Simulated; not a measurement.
# Ni3Pt: relaxation and set-up runs

The task: find the equilibrium structure of Ni3Pt, then run the references that a scan would need.

Program: an electronic-structure code. Level of theory: DFT PBE, scalar-relativistic, plane waves, PAW. These are calculated values, not measurements.

## Step 1: The structure to begin with

Symmetry: Pm-3m, No. 221, cubic system. The conventional cell has a = 3.625 Å, b = 3.625 Å, c = 3.625 Å, α = 90.00°, β = 90.00°, γ = 90.00°. Ni (site symmetry 4/mmm) has 8 Ni at 2.56 Å and 4 Pt at 2.56 Å as nearest neighbours. Pt (site symmetry m-3m) is surrounded by 12 Ni at 2.56 Å.

Coordinates:

```cif
data_structure
_symmetry_space_group_name_H-M 'Pm-3m'
_symmetry_Int_Tables_number 221
_cell_length_a 3.6246
_cell_length_b 3.6246
_cell_length_c 3.6246
_cell_angle_alpha 90.000
_cell_angle_beta 90.000
_cell_angle_gamma 90.000
_cell_volume 47.62
loop_
_atom_site_label
_atom_site_type_symbol
_atom_site_symmetry_multiplicity
_atom_site_Wyckoff_symbol
_atom_site_fract_x
_atom_site_fract_y
_atom_site_fract_z
_atom_site_occupancy
Ni1 Ni 3 c 0.50000 0.00000 0.50000 1
Pt1 Pt 1 a 0.00000 0.00000 0.00000 1
```

Source of the structure: the Materials Project (structure only). Such an entry need not be the stable form.

## Step 2: Probe: one point on a coarse mesh

input.yaml reads:

```yaml
crystal:
  lattice:
    - [3.62456679, 0.0, 0.0]
    - [0.0, 3.62456679, 0.0]
    - [0.0, 0.0, 3.62456679]
  atoms:
    - { symbol: Ni, position: [0.5, 0.0, 0.5], spin: 2.0 }
    - { symbol: Ni, position: [0.0, 0.5, 0.5], spin: 2.0 }
    - { symbol: Ni, position: [0.5, 0.5, 0.0], spin: 2.0 }
    - { symbol: Pt, position: [0.0, 0.0, 0.0], spin: 1.0 }
basis:
  ecutwfc: 520.0
kpoints:
  mp_grid: { grid: [6, 6, 6] }
hamiltonian:
  xc: pbe
scf:
  occupations: { method: gaussian, width: 0.1 }
  lower_state_search: "off"
output:
  forces: true
  stress: true
  eigenvalues: true
  populations: true
magnetization:
  spin_polarized: true
```

Run with:

```sh
> dft run input.yaml --threads 4 --pin off --max-ram 8192MiB --backend cpu --events-out ev --progress --plain --runs-dir out
```

What it wrote, shortened:

```text
Warning: RAYON_NUM_THREADS=4 ignored (pool sized by the plan → 4); use --threads N
[...]
Pseudopotentials: kind: paw
Pseudopotential: Ni, paw, valence charge 18, recommended cutoff 420 eV (normal), Ni.paw
Pseudopotential: Pt, paw, valence charge 18, recommended cutoff 420 eV (normal), Pt.paw
Functional definition: PBE
[...]
Crystal: 4 atoms, lattice volume = 47.618 Å³
Basis set: ecut = 520 eV, 1309 PW (Γ), exchange–correlation on 54×54×54 points (8 copies of the dense FFT grid, shifted against one another)
Bands: 48, of which v1, the nominal top of the filled ones, is band 36 counted from 1 (35 counted from 0)
Symmetry: 48 space group operations
Space group: Pm-3m (ITA 221), of the structure as read, at distance tolerance 3.6e-5 Å
Magnetic group: BNS 221.92 (UNI 1594), of the structure as read, at distance tolerance 3.6e-5 Å
k-points: 20 of 216
[...]
Starting moments: Σ|m| = 7 μB on 4 of 4 sites
[...]
SCF iter   1: F=—  HF=-30045.465060 eV  |F-HF|=—  |Δ(HF+E_count)|=         —  Δρ=2.56e-1 (↑1.12e-1 ↓2.56e-1)  dr2=4.25e1  dr2_m=9.90e0  M=2.548 μB ∫|m|=2.659 μB  β_m=0.30  ethr=3.10e-3  ⟨swp⟩=6.4  Hψ=6529  notcnv=0  defer=1
[...]
spin=Collinear: Kerker preconditioning applied to the charge; magnetization (m = ρ↑ − ρ↓) channel mixes plain (no charge-response kernel on spin).
[...]
SCF converged after 16 iterations
an eigenvalue changed by more than its tolerance at an iteration that met the thresholds in force, so the SCF went on 1 time: the last check found none over its tolerance
Magnetization: 2.5517 μB (37.2758 up, 34.7242 down)
Absolute magnetization: 2.8109 μB (∫|ρ↑−ρ↓|, with the PAW one-centre terms)
Spin contamination: 0.0259 ħ² per cell (⟨S²⟩ above its minimum at these occupations)
Per-site moments (μB) at R_I (Å): [(0.7675420045470398, 1.0572192493799297), (0.7675420045470388, 1.0572192493799297), (0.7675420045470387, 1.0572192493799297), (0.3556672556429386, 1.0572192493799297)]
Free energy (F): -30042.456129 eV
[...]
E sigma→0 (E₀):  -30042.438528 eV
Entropy (-TS):   -0.035203 eV (-8.801 meV/atom)
Fermi energy:    19.891006 eV
[...]
--- Forces (eV/Å), atoms counted from 1 ---
  atom   1  Ni     0.00000000    -0.00000000     0.00000000
  atom   2  Ni     0.00000000    -0.00000000    -0.00000000
  atom   3  Ni    -0.00000000    -0.00000000     0.00000000
  atom   4  Pt    -0.00000000    -0.00000000    -0.00000000
[...]
--- Stress (GPa, compression-positive) ---
        5.777442      -0.000000       0.000000
       -0.000000       5.777442       0.000000
        0.000000       0.000000       5.777442
  P = ⅓ Tr σ = 5.7774 GPa (57.774 kbar)
--- Band table (eV; the first three rows and the last of 40) ---
[...]
--- Löwdin populations: 4 sites ---
  site symbol       q [e]    m [muB]
     0     Ni     17.6998     0.7478
     1     Ni     17.6998     0.7478
     2     Ni     17.6998     0.7478
     3     Pt     18.0866     0.4030
  spilling = 0.011306 (of n_electrons = 72.000000)
```

Wall time 4.1 s (4 threads of Arm Neoverse V2, shared host); peak memory 0.43 GiB.

Site by site:

```csv
atom,moment in the atom's sphere (μB),Löwdin electrons
Ni1,0.77,17.70
Ni2,0.77,17.70
Ni3,0.77,17.70
Pt4,0.36,18.09
```

The Löwdin counts miss 0.81 of the 72 electrons, which the atomic orbitals do not span, so they are no charges.

Read-out: pressure 5.8 GPa, largest force 0.00 eV/Å, gap on this mesh none (metal). The gap decides the next run's mesh: 12×12×12 points.

## Step 3: Relaxing cell and atoms

input.yaml reads:

```yaml
crystal:
  lattice:
    - [3.62456679, 0.0, 0.0]
    - [0.0, 3.62456679, 0.0]
    - [0.0, 0.0, 3.62456679]
  atoms:
    - { symbol: Ni, position: [0.5, 0.0, 0.5], spin: 0.84 }
    - { symbol: Ni, position: [0.0, 0.5, 0.5], spin: 0.84 }
    - { symbol: Ni, position: [0.5, 0.5, 0.0], spin: 0.84 }
    - { symbol: Pt, position: [0.0, 0.0, 0.0], spin: 0.39 }
basis:
  ecutwfc: 520.0
kpoints:
  mp_grid: { grid: [12, 12, 12] }
hamiltonian:
  xc: pbe
scf:
  occupations: { method: gaussian, width: 0.1 }
output:
  forces: true
  stress: true
  eigenvalues: true
  populations: true
magnetization:
  spin_polarized: true
relax:
  adjacent_minimum: "off"
  f_tol: 0.005
  max_steps: 80
  cell: { stress_tol: 0.05 }
```

Run with:

```sh
> dft run input.yaml --threads 4 --pin off --max-ram 8192MiB --backend cpu --events-out ev --progress --plain --runs-dir out
```

What it wrote:

```text
Warning: RAYON_NUM_THREADS=4 ignored (pool sized by the plan → 4); use --threads N
Engine: dft, aarch64-unknown-linux-gnu
[... 4 set-up lines as earlier in the session ...]
  parameter kappa = 0.804
  parameter beta = 0.06672455060314922
  exchange = pbe_x(kappa = kappa, mu = beta*pi^2/3)
  correlation = pbe_c(beta = beta)
Crystal: 4 atoms, lattice volume = 47.618 Å³
Basis set: ecut = 520 eV, 1309 PW (Γ), exchange–correlation on 54×54×54 points (8 copies of the dense FFT grid, shifted against one another)
Bands: 45, of which v1, the nominal top of the filled ones, is band 36 counted from 1 (35 counted from 0)
[... 2 set-up lines as earlier in the session ...]
Magnetic group: BNS 221.92 (UNI 1594), of the structure as read, at distance tolerance 3.6e-5 Å
k-points: 84 of 1728
Non-local potential: Ni, projectors of the file, l = 0: 3, l = 1: 2, l = 2: 3, l = 3: 1
Non-local potential: Pt, projectors of the file, l = 0: 3, l = 1: 2, l = 2: 2, l = 3: 1
PAW form: soft (Blöchl's): semilocal exchange-correlation on the pseudo side does not see the compensation charge
PAW one-centre angular grid: Ni, 590 points (default); XC on 64 Gauss nodes
PAW one-centre angular grid: Pt, 590 points (default); XC on 64 Gauss nodes
Initial density: superposition of atomic densities (chi_scale 0.1, normalization cell)
Starting moments: Σ|m| = 2.91 μB on 4 of 4 sites
Initial wavefunctions: pseudopotential atomic-orbital guess
Functional: x = pbe(κ = 0.804, μ = 0.2195149727645171), c = pbe(β = 0.06672455060314922)
SCF iter   1: F=—  HF=-30039.543152 eV  |F-HF|=—  |Δ(HF+E_count)|=         —  Δρ=4.95e-2 (↑3.61e-2 ↓4.95e-2)  dr2=3.57e0  dr2_m=1.47e-1  M=2.802 μB ∫|m|=2.926 μB  β_m=0.30  ethr=3.10e-3  ⟨swp⟩=5.6  Hψ=24412  notcnv=0  defer=69
Mixer restart at iter 1: flushing history
preconditioner: auto → Kerker (q_TF=auto, 2.923 Å⁻¹)  [metal: Δε(μ)=0.002 eV  Ē_g=8.932 eV  σ=0.100 eV  W_gap=0.01  n_scr=18 (ndim 8)  ℏωp=34.0 eV  f_vac=0.000  D(μ)=6.87/eV (n_scr^D=92)]
spin=Collinear: Kerker preconditioning applied to the charge; magnetization (m = ρ↑ − ρ↓) channel mixes plain (no charge-response kernel on spin).
SCF iter   2: F=—  HF=-30040.144443 eV  |F-HF|=—  |Δ(HF+E_count)|=   6.01e-1  Δρ=3.41e-2 (↑3.41e-2 ↓3.12e-2)  dr2=2.55e0  dr2_m=5.34e-2  M=2.741 μB ∫|m|=2.892 μB  β_m=0.56  ethr=3.10e-3  ⟨swp⟩=2.0  Hψ=9849  notcnv=0  defer=406
SCF iter   3: F=—  HF=-30041.970341 eV  |F-HF|=—  |Δ(HF+E_count)|=    1.83e0  Δρ=1.72e-2 (↑1.34e-2 ↓1.72e-2)  dr2=7.48e-1  dr2_m=5.67e-3  M=2.651 μB ∫|m|=2.854 μB  β_m=0.77  ethr=3.10e-3  ⟨swp⟩=3.0  Hψ=12170  notcnv=0  defer=407
SCF iter   4: F=—  HF=-30042.510351 eV  |F-HF|=—  |Δ(HF+E_count)|=   5.40e-1  Δρ=2.58e-2 (↑1.64e-2 ↓2.58e-2)  dr2=6.41e-1  dr2_m=1.17e-2  M=2.485 μB ∫|m|=2.742 μB  β_m=0.74  ethr=1.04e-3  ⟨swp⟩=2.6  Hψ=12787  notcnv=0  defer=414
SCF iter   5: F=—  HF=-30042.453857 eV  |F-HF|=—  |Δ(HF+E_count)|=   5.65e-2  Δρ=1.82e-3 (↑1.59e-3 ↓1.82e-3)  dr2=5.02e-3  dr2_m=2.80e-4  M=2.460 μB ∫|m|=2.727 μB  β_m=0.87  ethr=8.91e-4  ⟨swp⟩=2.2  Hψ=10837  notcnv=0  defer=414
SCF iter   6: F=—  HF=-30042.458644 eV  |F-HF|=—  |Δ(HF+E_count)|=         —  Δρ=1.06e-3 (↑1.06e-3 ↓1.06e-3)  dr2=5.24e-4  dr2_m=3.46e-4  M=2.438 μB ∫|m|=2.708 μB  β_m=0.87  ethr=6.97e-6  ⟨swp⟩=2.2  Hψ=13134  notcnv=0  defer=412
Mixer restart at iter 6: flushing history
SCF iter   7: F=—  HF=-30042.459141 eV  |F-HF|=—  |Δ(HF+E_count)|=   4.97e-4  Δρ=7.49e-4 (↑2.70e-4 ↓7.49e-4)  dr2=2.28e-4  dr2_m=7.83e-5  M=2.430 μB ∫|m|=2.700 μB  β_m=0.94  ethr=7.28e-7  ⟨swp⟩=2.1  Hψ=11644  notcnv=0  defer=412
SCF iter   8: F=—  HF=-30042.459403 eV  |F-HF|=—  |Δ(HF+E_count)|=   2.62e-4  Δρ=1.22e-3 (↑6.61e-4 ↓1.22e-3)  dr2=8.68e-4  dr2_m=3.93e-5  M=2.434 μB ∫|m|=2.704 μB  β_m=0.64  ethr=3.17e-7  ⟨swp⟩=2.0  Hψ=13706  notcnv=0  defer=412  recentre
SCF iter   9: F=—  HF=-30042.459146 eV  |F-HF|=—  |Δ(HF+E_count)|=   2.56e-4  Δρ=7.29e-5 (↑7.29e-5 ↓6.99e-5)  dr2=5.91e-6  dr2_m=2.10e-7  M=2.429 μB ∫|m|=2.699 μB  β_m=0.82  ethr=3.17e-7  ⟨swp⟩=2.0  Hψ=13504  notcnv=0  defer=412
SCF iter  10: F=—  HF=-30042.459149 eV  |F-HF|=—  |Δ(HF+E_count)|=   2.16e-6  Δρ=6.56e-5 (↑3.21e-5 ↓6.56e-5)  dr2=2.53e-6  dr2_m=1.69e-7  M=2.430 μB ∫|m|=2.700 μB  β_m=0.91  ethr=8.21e-9  ⟨swp⟩=2.0  Hψ=11481  notcnv=0  defer=412
SCF iter  11: F=—  HF=-30042.459148 eV  |F-HF|=—  |Δ(HF+E_count)|=   3.02e-7  Δρ=2.35e-5 (↑8.27e-6 ↓2.35e-5)  dr2=2.63e-7  dr2_m=3.54e-8  M=2.430 μB ∫|m|=2.700 μB  β_m=0.91  ethr=3.51e-9  ⟨swp⟩=1.4  Hψ=8326  notcnv=0  defer=412
SCF iter  12: F=—  HF=-30042.459148 eV  |F-HF|=—  |Δ(HF+E_count)|=   7.48e-8  Δρ=1.39e-5 (↑4.53e-6 ↓1.39e-5)  dr2=1.22e-7  dr2_m=1.12e-8  M=2.430 μB ∫|m|=2.700 μB  β_m=0.95  ethr=3.65e-10  ⟨swp⟩=2.4  Hψ=13248  notcnv=0  defer=412
SCF iter  13: F=—  HF=-30042.459148 eV  |F-HF|=—  |Δ(HF+E_count)|=   1.49e-8  Δρ=3.05e-6 (↑3.05e-6 ↓1.44e-6)  dr2=5.87e-9  dr2_m=5.13e-10  M=2.430 μB ∫|m|=2.700 μB  β_m=0.87  ethr=1.70e-10  ⟨swp⟩=1.4  Hψ=7975  notcnv=0  defer=412
SCF iter  14: F=-30042.459148 eV  HF=-30042.459148 eV  |F-HF|=3.75e-9  |Δ(HF+E_count)|=   1.65e-9  Δρ=3.06e-6 (↑7.00e-7 ↓3.06e-6)  dr2=4.82e-9  dr2_m=1.05e-9  M=2.430 μB ∫|m|=2.700 μB  ethr=8.15e-12  ⟨swp⟩=7.8  Hψ=31163  notcnv=0
SCF 1 converged in 14 iterations: F = -30042.459148 eV  dr2 = 4.82e-9
relax step   1: F+E_penalty+E_count = -30042.45914815 eV  Δ(F+E_penalty+E_count) = +0.000e0 eV  max|allowed force component| = 5.884e-29 eV/Å  Δτ_max = 0.0000 Å  P = +5.640 GPa  Ω = 47.618 Å³  (14 SCF iters, dr2 threshold 1.00e-7 eV, accepted)
[... 18 lines left out ...]
relax step   2: F+E_penalty+E_count = -30042.47946508 eV  Δ(F+E_penalty+E_count) = -2.032e-2 eV  max|allowed force component| = 9.072e-30 eV/Å  Δτ_max = 0.0000 Å  P = +1.094 GPa  Ω = 48.607 Å³  energy of the carried Pulay correction = -2.082e-4 eV  (10 SCF iters, dr2 threshold 4.00e-7 eV, accepted)
[... 12 lines left out ...]
relax step   3: F+E_penalty+E_count = -30042.48028037 eV  Δ(F+E_penalty+E_count) = -8.153e-4 eV  max|allowed force component| = 2.150e-29 eV/Å  Δτ_max = 0.0000 Å  P = +0.049 GPa  Ω = 48.851 Å³  energy of the carried Pulay correction = -2.590e-4 eV  (8 SCF iters, dr2 threshold 4.00e-7 eV, accepted)
[... 15 lines left out ...]
relax step   4: F+E_penalty+E_count = -30042.48056990 eV  Δ(F+E_penalty+E_count) = -2.895e-4 eV  max|allowed force component| = 1.072e-29 eV/Å  Δτ_max = 0.0000 Å  P = +0.056 GPa  Ω = 48.851 Å³  stress off target by 5.64e-2 GPa  SCF on the basis re-selected at this cell (its energy is not comparable with the rows above)  (10 SCF iters)
[... 13 lines left out ...]
relax step   5: F+E_penalty+E_count = -30042.48056960 eV  Δ(F+E_penalty+E_count) = +3.028e-7 eV  max|allowed force component| = 5.456e-30 eV/Å  Δτ_max = 0.0000 Å  P = +0.001 GPa  Ω = 48.865 Å³  energy of the carried Pulay correction = -2.655e-6 eV  (8 SCF iters, dr2 threshold 7.95e-9 eV, accepted)
[... 11 lines left out ...]
relax step   6: F+E_penalty+E_count = -30042.48057334 eV  Δ(F+E_penalty+E_count) = -3.735e-6 eV  max|allowed force component| = 1.440e-29 eV/Å  Δτ_max = 0.0000 Å  P = +0.001 GPa  Ω = 48.865 Å³  stress off target by 6.06e-4 GPa  SCF on the basis re-selected at this cell (its energy is not comparable with the rows above)  (8 SCF iters)
basis re-selected at this cell: Δ(F+E_penalty+E_count) = -3.735e-6 eV, ΔP = -0.000 GPa vs the last step (what re-selecting the basis moved, of the pressure what is left beyond the Pulay correction that the steps carried, after the strain that the cell walked since its last selection, with what the two solves' SCF thresholds leave and, on support functions, any second-order correction that the steps lacked; it is no measure of the basis error at this ecutwfc). This SCF's stress stands 6.06e-4 GPa from its target on what of the cell is left free (relax.cell.stress_tol is 5.00e-2 GPa) and its largest allowed force component is 1.44e-29 eV/Å (relax.f_tol is 5.00e-3 eV/Å): within both
SCF converged after 8 iterations
Magnetization: 2.5168 μB (37.2584 up, 34.7416 down)
Absolute magnetization: 2.8028 μB (∫|ρ↑−ρ↓|, with the PAW one-centre terms)
Spin contamination: 0.0296 ħ² per cell (⟨S²⟩ above its minimum at these occupations)
Per-site moments (μB) at R_I (Å): [(0.7582089662236534, 1.0663674204410198), (0.7582089662236535, 1.0663674204410198), (0.7582089662236531, 1.0663674204410198), (0.35983367259623944, 1.0663674204410198)]
Free energy (F): -30042.480573 eV
Harris-Foulkes:  -30042.480573 eV  (|F-HF|=7.28e-12)
Internal energy: -30042.446054 eV  (E = F + TS)
E sigma→0 (E₀):  -30042.463314 eV
Entropy (-TS):   -0.034519 eV (-8.630 meV/atom)
Fermi energy:    19.261681 eV
--- Per-component energies (eV) ---
  E_band       = -993.769882
  E_kinetic    = 1482.640655
  E_local      = -12058.328914  (includes V_loc(G=0)·N_el)
  E_nonlocal   = 2111.921755
  E_hartree    = 4986.342329
  E_xc         = -515.674338
  E_vxc        = -630.198158  (∫ρ·V_xc dr)
  E_paw        = -14347.480996  (= ΣΔE_a)
  E_vpaw       = -1872.490769  (= ΣTr[D̂ρ^β])
  E_aug_tail   = 0.000731  (compensation charges beyond the density's cutoff)
  E_ewald      = -11701.867278
  E_smearing   = -0.034519  (= −TS)
  E_closure    = -0.000000  (closes the sum)
  Σ components = -30042.480573   (vs F -30042.480573, Δ=0.00e0)
--- Forces (eV/Å), atoms counted from 1 ---
  atom   1  Ni    -0.00000000     0.00000000     0.00000000
  atom   2  Ni     0.00000000    -0.00000000    -0.00000000
  atom   3  Ni    -0.00000000     0.00000000     0.00000000
  atom   4  Pt    -0.00000000     0.00000000    -0.00000000
  max |Σ_I F_I| component: 2.66e-29 eV/Å
--- Stress (GPa, compression-positive) ---
        0.000606      -0.000000      -0.000000
        0.000000       0.000606      -0.000000
       -0.000000      -0.000000       0.000606
  P = ⅓ Tr σ = 0.0006 GPa (0.006 kbar)
--- Band table (eV; the first three rows and the last of 168) ---
  k-point 0 ↑: bands = ["-84.3791", "-84.3594", "-84.3594", "-79.3208", "-44.8012", "-44.8012", "-44.8012", "-44.7601", "-44.7601", "-44.7601", "-44.6882", "-44.6882", "-44.6882", "-33.5566", "-33.5566", "-33.5566", "9.9140", "13.3969", "13.3969", "14.2828", "14.2828", "14.2828", "14.9114", "16.7034", "16.7034", "16.7034", "17.9130", "17.9130", "18.5188", "18.5850", "18.5850", "18.5850", "18.9035", "18.9035", "19.2436", "19.2436", "19.2436", "21.4108", "21.4108", "21.4108", "27.2345", "29.2162", "29.2162", "31.5621", "31.5621"]
[... 3 lines left out ...]
--- Relaxed structure (4 steps of the walk, 4 accepted, 2 SCFs on fresh bases) ---
  F+E_penalty+E_count = -30042.48057334 eV   max|allowed force component| = 1.440e-29 eV/Å   (the final SCF, on the basis selected at the relaxed cell)
  cell:  # Å, volume = 48.8645 Å³
    - [3.6559303477830367, 1.6049416203226964e-34, 3.851859888774472e-34]
    - [3.2098832406453934e-35, 3.6559303477830367, 0.0]
    - [2.5679065925163143e-34, 0.0, 3.6559303477830367]
  atoms:
    - { symbol: Ni, position: [0.5, 6.918678636866493e-37, 0.5] }
    - { symbol: Ni, position: [-3.4593393198792656e-38, 0.5, 0.5] }
    - { symbol: Ni, position: [0.5, 0.5, -5.534942909429347e-37] }
    - { symbol: Pt, position: [-4.497141113588142e-37, -1.5221093000896547e-36, 1.4472753595860625e-48] }
--- Löwdin populations: 4 sites ---
  site symbol       q [e]    m [muB]
     0     Ni     17.6986     0.7378
     1     Ni     17.6986     0.7378
     2     Ni     17.6986     0.7378
     3     Pt     18.0999     0.4039
  spilling = 0.011173 (of n_electrons = 72.000000)
```

Run time: 55 s. Hardware: 4 threads of Arm Neoverse V2, shared host; peak memory 0.64 GiB.

The steps of the relaxation:

```csv
step,E - E(step 1) (eV/cell),largest force component (eV/Å),pressure (GPa),volume (Å³)
1,0.0000,0.0000,5.64,47.62
2,-0.0203,0.0000,1.09,48.61
3,-0.0211,0.0000,0.05,48.85
4,-0.0214,0.0000,0.06,48.85
5,-0.0214,0.0000,0.00,48.86
6,-0.0214,0.0000,0.00,48.86
```

Step 1 is the start. Steps 4, 6 each repeat the geometry before them on a plane-wave basis chosen anew, so the energy can jump there without any move.

|  | before | after | change |
| --- | --- | --- | --- |
| a (Å) | 3.625 | 3.656 | +0.9 % |
| b (Å) | 3.625 | 3.656 | +0.9 % |
| c (Å) | 3.625 | 3.656 | +0.9 % |
| volume (Å³/atom) | 11.90 | 12.22 | +2.6 % |
| shortest distance (Å) | 2.563 | 2.585 | +0.9 % |
| space group (0.01 Å) | Pm-3m | Pm-3m | same |

The run keeps the 48 symmetry operations of the start, so it could not have lowered the symmetry.

Site by site:

```csv
atom,moment in the atom's sphere (μB),Löwdin electrons
Ni1,0.76,17.70
Ni2,0.76,17.70
Ni3,0.76,17.70
Pt4,0.36,18.10
```

The Löwdin counts miss 0.80 of the 72 electrons, which the atomic orbitals do not span, so they are no charges.

## Step 4: Reference run

input.yaml reads:

```yaml
crystal:
  lattice:
    - [3.6559303478, 0.0, 0.0]
    - [0.0, 3.6559303478, 0.0]
    - [0.0, 0.0, 3.6559303478]
  atoms:
    - { symbol: Ni, position: [0.5, 0.0, 0.5], spin: 0.83 }
    - { symbol: Ni, position: [0.0, 0.5, 0.5], spin: 0.83 }
    - { symbol: Ni, position: [0.5, 0.5, 0.0], spin: 0.83 }
    - { symbol: Pt, position: [0.0, 0.0, 0.0], spin: 0.4 }
basis:
  ecutwfc: 520.0
kpoints:
  mp_grid: { grid: [12, 12, 12] }
hamiltonian:
  xc: pbe
scf:
  occupations: { method: gaussian, width: 0.15 }
output:
  forces: true
  stress: true
  eigenvalues: true
  populations: true
magnetization:
  spin_polarized: true
```

Run with:

```sh
> dft run input.yaml --threads 4 --pin off --max-ram 8192MiB --backend cpu --events-out ev --progress --plain --runs-dir out
```

What it wrote, shortened:

```text
[...]
SCF converged after 13 iterations
Magnetization: 2.4678 μB (37.2339 up, 34.7661 down)
Absolute magnetization: 2.7497 μB (∫|ρ↑−ρ↓|, with the PAW one-centre terms)
Spin contamination: 0.0287 ħ² per cell (⟨S²⟩ above its minimum at these occupations)
Per-site moments (μB) at R_I (Å): [(0.7445170752199822, 1.0663674204459679), (0.7445170752199821, 1.0663674204459679), (0.7445170752199818, 1.0663674204459679), (0.35050980789547476, 1.0663674204459679)]
Free energy (F): -30042.501932 eV
[...]
E sigma→0 (E₀):  -30042.463867 eV
Entropy (-TS):   -0.076131 eV (-19.033 meV/atom)
Fermi energy:    19.259021 eV
[...]
--- Forces (eV/Å), atoms counted from 1 ---
  atom   1  Ni     0.00000000    -0.00000000     0.00000000
  atom   2  Ni     0.00000000     0.00000000     0.00000000
  atom   3  Ni     0.00000000     0.00000000     0.00000000
  atom   4  Pt    -0.00000000     0.00000000     0.00000000
[...]
--- Stress (GPa, compression-positive) ---
        0.002242       0.000000       0.000000
        0.000000       0.002242       0.000000
        0.000000       0.000000       0.002242
  P = ⅓ Tr σ = 0.0022 GPa (0.022 kbar)
--- Band table (eV; the first three rows and the last of 168) ---
[...]
--- Löwdin populations: 4 sites ---
  site symbol       q [e]    m [muB]
     0     Ni     17.6991     0.7245
     1     Ni     17.6991     0.7245
     2     Ni     17.6991     0.7245
     3     Pt     18.0988     0.3935
  spilling = 0.011166 (of n_electrons = 72.000000)
```

Wall time 12 s (4 threads of Arm Neoverse V2, shared host); peak memory 0.69 GiB.

Site by site:

| atom | moment in the atom's sphere (μB) | Löwdin electrons |
| --- | --- | --- |
| Ni1 | 0.74 | 17.70 |
| Ni2 | 0.74 | 17.70 |
| Ni3 | 0.74 | 17.70 |
| Pt4 | 0.35 | 18.10 |

The Löwdin counts miss 0.80 of the 72 electrons, which the atomic orbitals do not span, so they are no charges.

## Step 5: Results

```
            quantity                                                                      value
        relaxed cell  a = 3.656 Å, b = 3.656 Å, c = 3.656 Å, α = 90.00°, β = 90.00°, γ = 90.00°
space group (0.01 Å)                                                            Pm-3m (No. 221)
              volume                                                              12.22 Å³/atom
        total moment                                                               2.52 μB/cell
     gap on the mesh                                                               none (metal)
```

In words: The cell grew by 2.6 % in volume on relaxing. These runs have no spin-orbit coupling; with Pt it would split and shift bands.
